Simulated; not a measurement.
**Debugging a calculation of InSb**

Intended: InSb, PBE, plane waves and PAW. The input:

```yaml
crystal:
  lattice:
    - [5.92042, 0.0, 0.0]
    - [0.0, 5.938004, 0.0]
    - [0.0, 0.0, 3.222499]
  atoms:
    - { symbol: In, position: [0.0, 0.0, 0.008805] }
    - { symbol: In, position: [0.5, 0.5, 0.991195] }
    - { symbol: Sb, position: [0.0, 0.5, 0.276997] }
    - { symbol: Sb, position: [0.5, 0.0, 0.723003] }
basis:
  ecutwfc: 420
kpoints:
  mp_grid: { grid: [8, 8, 14] }
hamiltonian:
  xc: pbe
scf:
  occupations: { method: gaussian, width: 0.1 }
  max_iter: 1
output:
  forces: true
  stress: true
  eigenvalues: true
```

Command:

```bash
dft run input.yaml --threads 1 --pin off --max-ram 2560MiB --backend cpu --events-out ev --progress --plain --runs-dir out
```

From the log (HF is the Harris–Foulkes energy, dr2 the density residual in eV):

```text
Pseudopotential: In, paw, valence charge 13, recommended cutoff 420 eV (normal)
Pseudopotential: Sb, paw, valence charge 15, recommended cutoff 420 eV (normal)
Crystal: 4 atoms, lattice volume = 113.288 Å³
Basis set: ecut = 420 eV, 2203 PW (Γ), exchange–correlation on 80×80×48 points (8 copies of the dense FFT grid, shifted against one another)
Bands: 34, of which v1, the nominal top of the filled ones, is band 28 counted from 1 (27 counted from 0)
Symmetry: 8 space group operations
Space group: Pmmn (ITA 59), of the structure as read, at distance tolerance 4.8e-5 Å
k-points: 200 of 896
Initial density: superposition of atomic densities, corrected by the library's trained network
SCF iter   1: HF=-24164.629188 eV  Δρ=8.86e-4  dr2=7.56e-4
Error: did not converge after 1 iterations: dr2 = 7.56e-4 (threshold 1.00e-7), under the density mixer `msr1`, which `scf.mixing.algorithm: auto` chose by the deck's other keys (type `scf.mixing.algorithm: msr1` to keep it); raise `scf.max_iter`, which need not help a stalled SCF …
```

Problem. Name the fault and the cure.

Solution. The fault is too few SCF iterations allowed. The limit came before the density residual met its threshold. The cure is a higher or no limit.

Fix:

```diff
 scf:
-  max_iter: 1
```

Result of the mended run: a pressure of 0.04 GPa, a largest force of 0.060 eV/Å, no gap.

Time of the mended run: 46 s on 1 thread of Intel(R) Xeon(R) Processor @ 2.70GHz, with other jobs on the host, peak memory 0.76 GiB.

This form isn't the usual stable structure of the compound.